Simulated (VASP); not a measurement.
# NbH2 (Fm-3m) in VASP: a series of runs

The runs below take NbH2 through single point, with PBE.

Everything below comes from runs of VASP 6.6.1. Logs are shortened: lines on timing, memory, paths and dates and some standing lists are left out, and cuts for length are marked.

### Step 1. Starting point

The structure is cubic, space group Fm-3m (No. 225). Conventional cell: a = 4.563 Å, b = 4.563 Å, c = 4.563 Å, α = 90.00°, β = 90.00°, γ = 90.00°. Nb (site symmetry m-3m) is surrounded by 8 H at 1.98 Å. Around H (site symmetry -43m) lie 4 Nb at 1.98 Å.

### Step 2. Single point, PBE

File INCAR:

```
SYSTEM = NbH2
PREC     = Accurate       ! precision mode
ENCUT    = 450            ! plane-wave cutoff, eV
EDIFF    = 1E-6           ! SCF threshold, eV
ISMEAR   = 1              ! smearing method
SIGMA    = 0.15           ! smearing width, eV
LREAL    = .FALSE.        ! projectors in reciprocal space
LASPH    = .TRUE.         ! aspherical terms in the spheres
NELM     = 100            ! most SCF steps
ALGO     = Normal         ! electronic algorithm
ISIF     = 2              ! what is computed and relaxed
LWAVE    = .FALSE.        ! write WAVECAR
LCHARG   = .FALSE.        ! write CHGCAR
GGA      = PE             ! functional
ADDGRID  = .FALSE.
```

File KPOINTS:

```
Automatic mesh
0
G
  6 6 6
  0 0 0
```

File POSCAR:

```
NbH2
1.0
    0.0000000000      2.2815000000      2.2815000000
    2.2815000000      0.0000000000      2.2815000000
    2.2815000000      2.2815000000      0.0000000000
Nb H
1 2
Direct
    0.0000000000      0.0000000000      0.0000000000
    0.7500000000      0.7500000000      0.7500000000
    0.2500000000      0.2500000000      0.2500000000
```

Potentials or basis: VASP PAW PBE potentials, release 64 (Nb_sv, H).

Started as:

```console
$ cat potpaw_PBE.64/Nb_sv/POTCAR potpaw_PBE.64/H/POTCAR > POTCAR
$ mpirun -np 1 vasp_std > vasp.out
```

OUTCAR:

```text
SYSTEM = NbH2
   PREC = Accurate
   ENCUT = 450
   EDIFF = 1E-6
   ISMEAR = 1
   LREAL = .FALSE.
   LASPH = .TRUE.
   NELM = 100
   ISIF = 2
   GGA = PE

 Found     16 irreducible k-points:

 Following reciprocal coordinates:
            Coordinates               Weight
  0.000000  0.000000  0.000000      1.000000
  0.166667  0.000000  0.000000      8.000000
  0.333333  0.000000  0.000000      8.000000
  0.500000  0.000000  0.000000      4.000000
  0.166667  0.166667  0.000000      6.000000
  0.333333  0.166667  0.000000     24.000000
   k-points           NKPTS =     16   k-points in BZ     NKDIM =     16   number of bands    NBANDS=     11
   number of dos      NEDOS =    301   number of ions     NIONS =      3
   total plane-waves  NPLWV =  13824
   dimension x,y,z NGX =    24 NGY =   24 NGZ =   24
   dimension x,y,z NGXF=    48 NGYF=   48 NGZF=   48
   ions per type =               1   2
   NGX,Y,Z   is equivalent  to a cutoff of  12.37, 12.37, 12.37 a.u.
   NGXF,Y,Z  is equivalent  to a cutoff of  24.73, 24.73, 24.73 a.u.
 SYSTEM =  NbH2
   PREC   = accura    normal or accurate (medium, high low for compatibility)
   ISTART =      0    job   : 0-new  1-cont  2-samecut
   ICHARG =      2    charge: 1-file 2-atom 10-const
   ISPIN  =      1    spin polarized calculation?
   LNONCOLLINEAR =      F non collinear calculations
   LSORBIT =      F    spin-orbit coupling
   LASPH  =      T    aspherical Exc in radial PAW
   ENCUT  =  450.0 eV  33.07 Ry    5.75 a.u.   5.58  5.58  5.58*2*pi/ulx,y,z
   NELM   =    100;   NELMIN=  2; NELMDL= -5     # of ELM steps
   EDIFF  = 0.1E-05   stopping-criterion for ELM
   LREAL  =      F    real-space projection
[... 7 lines left out ...]
   TEBEG  =    0.0;   TEEND  =   0.0 temperature during run
   PSTRESS=    0.0 pullay stress
   NELECT =      15.0000    total number of electrons
   NUPDOWN=      -1.0000    fix difference up-down
   EMIN   =  10.00;   EMAX   =-10.00  energy-range for DOS
   EFERMI =   0.00;   METHOD = LEGACY
   ISMEAR =     1;   SIGMA  =   0.15  broadening in eV -4-tet -1-fermi 0-gaus
   EFERMI_NEDOS =   21; number of points for ismear=-14 and -15
   IALGO  =     38    algorithm
   IMIX   =      4    mixing-type and parameters
     AMIX     =   0.40;   BMIX     =  1.00
     AMIX_MAG =   1.60;   BMIX_MAG =  1.00
  volume/ion in A,a.u.               =       7.92        53.43
  Fermi-wavevector in a.u.,A,eV,Ry     =   1.404564  2.654241 26.841563  1.972799
  Thomas-Fermi vector in A             =   2.527113
   LORBIT       =      0    0 simple, 1 ext, 2 COOP (PROOUT), +10 PAW based schemes
   GGA     = PE    functional components
   LHFCALC =     F    Hartree Fock is set to
   AEXX    =    0.0000 exact exchange contribution
   IVDW    =     0    specifies the selected vdW correction
   LEPSILON=     F    determine dielectric tensor
   LRPA    =     F    only Hartree local field effects (RPA)
 non-spin polarized calculation
 Methfessel and Paxton  Order N= 1 SIGMA  =   0.15
  energy-cutoff  :      450.00
  volume of cell :       23.75
 maximum number of plane-waves:       531
 NGX is ok and might be reduce to    24
   NGX = 11   NGY = 11   NGZ = 11

 number of electron      15.0000000 magnetization

 Free energy of the ion-electron system (eV)
  ---------------------------------------------------
  ext. energy  EPLUGINS =         0.00000000
  ---------------------------------------------------
  free energy    TOTEN  =       -17.75501030 eV

  energy without entropy =      -17.75554950  energy(sigma->0) =      -17.75519004

 E-fermi :   9.7120     XC(G=0): -12.0192

 val. band max:        9.6578365123   @ k =   0.3333   0.1667   0.0000
 cond. band min:      10.0019600017   @ k =   0.1667   0.1667   0.0000
 fundamental gap:      0.3441234894
 Fermi energy:         9.7119841932

 k-point     1 :       0.0000    0.0000    0.0000
  band No.  band energies     occupation
      1     -45.4691      2.00000
      2     -21.2393      2.00000
      3     -21.2393      2.00000
      4     -21.2393      2.00000
      5      -0.7276      2.00000
      6       8.6301      2.00000
      7       8.6301      2.00000
      8       8.6301      2.00000
      9       8.7510      2.00000
     10      11.2242     -0.00000
     11      11.2242     -0.00000

 k-point     2 :       0.1667    0.0000    0.0000
  band No.  band energies     occupation
      1     -45.4481      2.00000
      2     -21.4158      2.00000
      3     -21.2609      2.00000
      4     -21.2609      2.00000
      5      -0.0186      2.00000
      6       5.8043      2.00000
      7       8.9400      2.00000
      8       8.9400      2.00000
      9      11.0310     -0.00000
     10      11.0310     -0.00000
     11      12.4426     -0.00000

 k-point     3 :       0.3333    0.0000    0.0000
  band No.  band energies     occupation
      1     -45.4058      2.00000
      2     -21.7545      2.00000
      3     -21.3036      2.00000
      4     -21.3036      2.00000
      5       1.2814      2.00000
      6       4.6085      2.00000
      7       8.9726      2.00000
      8       8.9726      2.00000
      9      11.6980     -0.00000
     10      11.6980     -0.00000
     11      14.9147      0.00000

 k-point     4 :       0.5000    0.0000    0.0000
  band No.  band energies     occupation
      1     -45.3846      2.00000
      2     -21.9174      2.00000
      3     -21.3248      2.00000
      4     -21.3248      2.00000
      5       1.5767      2.00000
      6       4.9808      2.00000
      7       8.7745      2.00000
      8       8.7745      2.00000
      9      12.5909     -0.00000
     10      12.5909     -0.00000
     11      15.0485      0.00000

 k-point     5 :       0.1667    0.1667    0.0000
  band No.  band energies     occupation
      1     -45.4411      2.00000
      2     -21.4166      2.00000
      3     -21.2965      2.00000
      4     -21.2965      2.00000
      5       0.2505      2.00000
      6       5.2710      2.00000
      7       9.2592      2.00017
      8       9.2592      2.00017
      9      10.0020     -0.01972
     10      11.5604     -0.00000
     11      13.1309      0.00000

 k-point     6 :       0.3333    0.1667    0.0000
  band No.  band energies     occupation
      1     -45.4060      2.00000
      2     -21.6632      2.00000
      3     -21.3537      2.00000
      4     -21.3461      2.00000
      5       1.5456      2.00000
      6       4.0670      2.00000
      7       8.5764      2.00000
      8       9.6578      1.56909
      9      10.7240     -0.00000
     10      12.1096     -0.00000
     11      15.8255      0.00000

 [... further k-points ...]

------------------------ aborting loop because EDIFF is reached ----------------------------------------

  FORCE on cell =-STRESS in cart. coord.  units (eV):
  Direction    XX          YY          ZZ          XY          YZ          ZX
  --------------------------------------------------------------------------------------
  -------------------------------------------------------------------------------------
  Total       -0.2163166     -0.2163166     -0.2163166     -0.0000000      0.0000000      0.0000000
  in kB      -14.5918020    -14.5918020    -14.5918020     -0.0000000      0.0000000      0.0000000
  external PRESSURE =     -14.5918020 kB  Pullay stress =       0.0000000 kB

 VOLUME and BASIS-vectors are now :
 -----------------------------------------------------------------------------
  energy-cutoff  :      450.00
  volume of cell :       23.75
      direct lattice vectors                 reciprocal lattice vectors
     0.000000000  2.281500000  2.281500000    -0.219154065  0.219154065  0.219154065
     2.281500000  0.000000000  2.281500000     0.219154065 -0.219154065  0.219154065
     2.281500000  2.281500000  0.000000000     0.219154065  0.219154065 -0.219154065

 POSITION                                       TOTAL-FORCE (eV/Angst)
 -----------------------------------------------------------------------------------
      0.00000      0.00000      0.00000         0.000000     -0.000000      0.000000
      3.42225      3.42225      3.42225        -0.000000     -0.000000     -0.000000
      1.14075      1.14075      1.14075        -0.000000      0.000000     -0.000000
 -----------------------------------------------------------------------------------
    total drift:                               -0.000000      0.000000      0.000000

  FREE ENERGIE OF THE ION-ELECTRON SYSTEM (eV)
  ---------------------------------------------------
  free  energy   TOTEN  =       -17.7550103046 eV

  energy  without entropy=      -17.7555494960  energy(sigma->0) =      -17.75519004
```

Run time: 5.3 s. Hardware: 1 thread of Intel Xeon Platinum 8259CL at 2.50GHz (Skylake/Cascade Lake), shared host; peak memory 0.13 GiB.

These settings aren't checked as converged: the numbers below hold their error.

Results:

```
Free energy            : -17.7550 eV
Pressure               : -1.5 GPa
Band gap on the k mesh : none (metal or under the smearing width)
```

Caveat: the k mesh is coarse (spacing up to 0.40 Å⁻¹), so the values aren't converged.

### Step 3. Single point, PBE

INCAR is that of step 2.

KPOINTS is that of step 2.

File POSCAR:

```
NbH2
1.0
    0.0000000000      2.2815000000      2.2815000000
    2.2815000000      0.0000000000      2.2815000000
    2.2815000000      2.2815000000      0.0000000000
Nb H
1 2
Direct
    0.0024570000     -0.0038000000      0.0209360000
    0.7672060000      0.7617910000      0.7088750000
    0.2412590000      0.2701910000      0.2390720000
```

Potentials or basis: VASP PAW PBE potentials, release 64 (Nb_sv, H).

Started as:

```console
$ cat potpaw_PBE.64/Nb_sv/POTCAR potpaw_PBE.64/H/POTCAR > POTCAR
$ mpirun -np 1 vasp_std > vasp.out
```

Run time: 20 s. Hardware: 1 thread of Intel Xeon Platinum 8259CL at 2.50GHz (Skylake/Cascade Lake), shared host; peak memory 0.15 GiB.

The run converged, but some of its settings lie outside the range that counts as converged, so its numbers aren't taken as properties of the crystal.

What came out:

* Free energy: -17.6545 eV
* Pressure: 0.1 GPa
* Largest force: 1.307 eV/Å
* Band gap on the k mesh: none (metal or under the smearing width)

Caveat: the k mesh is coarse (spacing up to 0.40 Å⁻¹), so the values aren't converged.

### Step 4. Single point, PBE

Changes to INCAR since step 3:

```diff
@@ -2,3 +2,3 @@
 PREC     = Accurate       ! precision mode
-ENCUT    = 450            ! plane-wave cutoff, eV
+ENCUT    = 550            ! plane-wave cutoff, eV
 EDIFF    = 1E-6           ! SCF threshold, eV
```

KPOINTS is that of step 3.

File POSCAR:

```
NbH2
1.0
    0.0000000000      2.2815000000      2.2815000000
    2.2815000000      0.0000000000      2.2815000000
    2.2815000000      2.2815000000      0.0000000000
Nb H
1 2
Direct
    0.0000000000      0.0000000000      0.0000000000
    0.7500000000      0.7500000000      0.7500000000
    0.2500000000      0.2500000000      0.2500000000
```

Started as:

```console
$ cat potpaw_PBE.64/Nb_sv/POTCAR potpaw_PBE.64/H/POTCAR > POTCAR
$ mpirun -np 1 vasp_std > vasp.out
```

It took 8.7 s on 1 thread of Intel Xeon Platinum 8259CL at 2.50GHz (Skylake/Cascade Lake), shared host; peak memory 0.15 GiB.

These settings aren't checked as converged: the numbers below hold their error.

What came out:

```
Free energy            : -17.7576 eV
Pressure               : -1.1 GPa
Band gap on the k mesh : none (metal or under the smearing width)
```

Caveat: the k mesh is coarse (spacing up to 0.40 Å⁻¹), so the values aren't converged.

### Step 5. Single point, PBE

INCAR is that of step 4.

KPOINTS is that of step 4.

File POSCAR:

```
NbH2
1.0
    0.0000000000      2.2815000000      2.2815000000
    2.2815000000      0.0000000000      2.2815000000
    2.2815000000      2.2815000000      0.0000000000
Nb H
1 2
Direct
    0.0024570000     -0.0038000000      0.0209360000
    0.7672060000      0.7617910000      0.7088750000
    0.2412590000      0.2701910000      0.2390720000
```

Potentials or basis: VASP PAW PBE potentials, release 64 (Nb_sv, H).

Started as:

```console
$ cat potpaw_PBE.64/Nb_sv/POTCAR potpaw_PBE.64/H/POTCAR > POTCAR
$ mpirun -np 1 vasp_std > vasp.out
```

OUTCAR:

```text
SYSTEM = NbH2
   PREC = Accurate
   ENCUT = 550
   EDIFF = 1E-6
   ISMEAR = 1
   LREAL = .FALSE.
   LASPH = .TRUE.
   NELM = 100
   ISIF = 2
   GGA = PE

 Found    112 irreducible k-points:

 Following reciprocal coordinates:
            Coordinates               Weight
  0.000000  0.000000  0.000000      1.000000
  0.166667  0.000000  0.000000      2.000000
  0.000000  0.166667  0.000000      2.000000
  0.000000  0.000000  0.166667      2.000000
  0.166667  0.166667  0.166667      2.000000
  0.333333  0.000000  0.000000      2.000000
   k-points           NKPTS =    112   k-points in BZ     NKDIM =    112   number of bands    NBANDS=     11
   number of dos      NEDOS =    301   number of ions     NIONS =      3
   total plane-waves  NPLWV =  21952
   dimension x,y,z NGX =    28 NGY =   28 NGZ =   28
   dimension x,y,z NGXF=    56 NGYF=   56 NGZF=   56
   ions per type =               1   2
   NGX,Y,Z   is equivalent  to a cutoff of  14.43, 14.43, 14.43 a.u.
   NGXF,Y,Z  is equivalent  to a cutoff of  28.85, 28.85, 28.85 a.u.
 SYSTEM =  NbH2
   PREC   = accura    normal or accurate (medium, high low for compatibility)
   ISTART =      0    job   : 0-new  1-cont  2-samecut
   ICHARG =      2    charge: 1-file 2-atom 10-const
   ISPIN  =      1    spin polarized calculation?
   LNONCOLLINEAR =      F non collinear calculations
   LSORBIT =      F    spin-orbit coupling
[... 72 lines left out ...]
     11      11.2127     -0.00000
[... 57 lines left out ...]
 k-point     6 :       0.3333    0.0000    0.0000
  band No.  band energies     occupation
      1     -45.4044      2.00000
      2     -21.7410      2.00000
      3     -21.3179      2.00000
      4     -21.3026      2.00000
      5       1.1886      2.00000
      6       4.7069      2.00000
      7       8.9052      2.00000
      8       8.9352      2.00000
      9      11.6314     -0.00000
     10      11.7178     -0.00000
     11      14.8267      0.00000

 [... further k-points ...]

------------------------ aborting loop because EDIFF is reached ----------------------------------------

  FORCE on cell =-STRESS in cart. coord.  units (eV):
  Direction    XX          YY          ZZ          XY          YZ          ZX
  --------------------------------------------------------------------------------------
  -------------------------------------------------------------------------------------
  Total        0.0787295      0.0077271      0.1227709      0.3409166     -0.5416143     -0.1669662
  in kB        5.3107581      0.5212396      8.2816080     22.9967938    -36.5350154    -11.2628384
  external PRESSURE =       4.7045352 kB  Pullay stress =       0.0000000 kB

 VOLUME and BASIS-vectors are now :
 -----------------------------------------------------------------------------
  energy-cutoff  :      550.00
  volume of cell :       23.75
      direct lattice vectors                 reciprocal lattice vectors
     0.000000000  2.281500000  2.281500000    -0.219154065  0.219154065  0.219154065
     2.281500000  0.000000000  2.281500000     0.219154065 -0.219154065  0.219154065
     2.281500000  2.281500000  0.000000000     0.219154065  0.219154065 -0.219154065

 POSITION                                       TOTAL-FORCE (eV/Angst)
 -----------------------------------------------------------------------------------
      2.32060      0.05337      2.27844        -0.618437     -0.982674      0.599948
      3.35532      3.36768      3.48841         0.665666      0.608229     -0.542048
      1.16188      1.09588      1.16687        -0.047230      0.374445     -0.057900
 -----------------------------------------------------------------------------------
    total drift:                               -0.000017     -0.000008      0.000003

  FREE ENERGIE OF THE ION-ELECTRON SYSTEM (eV)
  ---------------------------------------------------
  free  energy   TOTEN  =       -17.6572005196 eV

  energy  without entropy=      -17.6588521020  energy(sigma->0) =      -17.65775105
```

stdout:

```text
POSCAR found type information on POSCAR NbH
 POSCAR found :  2 types and       3 ions
 scaLAPACK will be used
 LDA part: xc-table for (Slater+PW92), standard interpolation
 POSCAR, INCAR and KPOINTS ok, starting setup
 FFT: planning ... GRIDC
 FFT: planning ... GRID_SOFT
 FFT: planning ... GRID
 WAVECAR not read
 entering main loop
```

Run time: 39 s. Hardware: 1 thread of Intel Xeon Platinum 8259CL at 2.50GHz (Skylake/Cascade Lake), shared host; peak memory 0.18 GiB.

These settings aren't checked as converged: the numbers below hold their error.

Results:

| Quantity | Value |
| --- | --- |
| Free energy | -17.6572 eV |
| Pressure | 0.5 GPa |
| Largest force | 1.307 eV/Å |
| Band gap on the k mesh | none (metal or under the smearing width) |

Caveat: the k mesh is coarse (spacing up to 0.40 Å⁻¹), so the values aren't converged.
